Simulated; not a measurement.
LiVO2

Method: PBE+U (U_eff = 3.2 eV on V 3d), scalar-relativistic; collinear spin; PAW, 420 eV, 10×10×5 k-mesh, Gaussian smearing of 0.05 eV. The datasets are the program's generated set soft_2.

```
CELL_PARAMETERS angstrom
1.51690 0.87578 4.90367
-1.43787 -0.83015 9.77520
0.03957 -3.38915 9.77520
ATOMIC_POSITIONS crystal
Li 0.00000 0.00000 0.00000
V 0.50000 0.50000 0.00000
O 0.25120 0.23921 0.00000
O 0.74880 0.76079 0.00000
Li 0.00000 0.00000 0.50000
V 0.50000 0.50000 0.50000
O 0.25120 0.23921 0.50000
O 0.74880 0.76079 0.50000
```

The chain of runs began from a cell as deposited in COD, expanded in volume.

| Item | Value |
| --- | --- |
| Space group | C2/m (No. 12) |
| Volume | 9.33 Å³/atom |
| Band gap | 1.70 eV |
| Smallest direct gap | 2.27 eV (over both spins) |
| Magnetic state | antiferromagnetic |
| Site spin moments | V 1.52, -1.52 μB |
| Spin moment of the cell | 0.00 μB |
| Pressure derivative B0′ | 4.3 |

Q: What does PBE+U give for the bulk modulus (Birch–Murnaghan)?

A: 115 GPa.

Q: Fill in the Bader charges (PBE+U).

A: Li 0.90; V 1.86; O -1.38 e.

Bader charges against formal ones: Li +0.90 (+1), V +1.86 (+3), O −1.38 (−2). The cations give up 69 % of the formal charge; Bader charges stay under formal ones because the anions' density reaches into the cations' basins.

Within 0.6 eV of the edges the projected states are 63 % V 3d at the top of the valence band and 89 % V 3d at the bottom of the conduction band. The 3d shell leads at both edges but is strongly mixed, between the Mott–Hubbard and the charge-transfer pattern.

With a Hubbard U or exact exchange the result depends on the state in which the open shell ends, and a lower one can't be excluded. Site moments are of spin, integrated over atomic spheres.

Cost: 8 of the runs behind this (inputs of 8 atoms) needed 63 s to 2.6 min of wall time each (median 1.8 min), on 4 threads of Arm Neoverse V2. Launch command: `dft run input.yaml --threads 4 --pin off --max-ram 7168MiB --backend cpu --events-out ev --progress --plain --runs-dir out`. The hosts were shared, and the program was a development build.
